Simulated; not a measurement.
**Swapping elements in the structure of Sr**

All numbers below come from DFT r2SCAN, scalar-relativistic, plane waves, PAW. (500 eV cutoff, 12×12×4 k-mesh, Gaussian smearing of 0.10 eV, no spin polarisation)

The relaxed crystal:

```
CELL_PARAMETERS angstrom
3.73017 -2.15503 0.00813
3.73017 2.15503 0.00813
-2.49279 0.00000 10.62479
ATOMIC_POSITIONS crystal
Sr 0.00000 0.00000 0.50000
Sr 0.22235 0.22235 0.16713
Sr 0.77765 0.77765 0.83287
```

Each substitution replaces an element on all its sites; cell and atoms are then relaxed within the symmetry of the start. The crystals needn't be the stable forms of their compositions. Lengths are those of the primitive cell. Mesh and smearing follow each crystal's size and gap, and all runs are without spin polarisation.

(1) Give the relaxed structure after Sr→Zn.

Results:

(1)
```
CELL_PARAMETERS angstrom
2.37338 -1.36691 -0.00147
2.37338 1.36691 -0.00147
-1.60444 0.00000 6.55463
ATOMIC_POSITIONS crystal
Zn 0.00000 0.00000 0.50000
Zn 0.22259 0.22259 0.16588
Zn 0.77741 0.77741 0.83412
```
It takes space group C2/m (No. 12, monoclinic). The conventional cell has a = 4.747 Å, b = 2.734 Å, c = 6.748 Å, α = 90.00°, β = 103.79°, γ = 90.00°. Zn (site symmetry 2/m) has 12 Zn at 2.70 to 2.74 Å as nearest neighbours. Zn (site symmetry m) has 12 Zn at 2.69 to 2.74 Å as nearest neighbours.

Cost: of two of the runs behind this (r2SCAN cell relaxation; inputs of 3 atoms), the shorter took 1.7 min of wall time and the longer 3.9 min, on 1 to 2 threads (processor not recorded). Launch command of the longer: `dft run input.yaml --threads 1 --pin off --max-ram 1331MiB --backend cpu --events-out ev --progress --plain --runs-dir out`. The program was a development build.
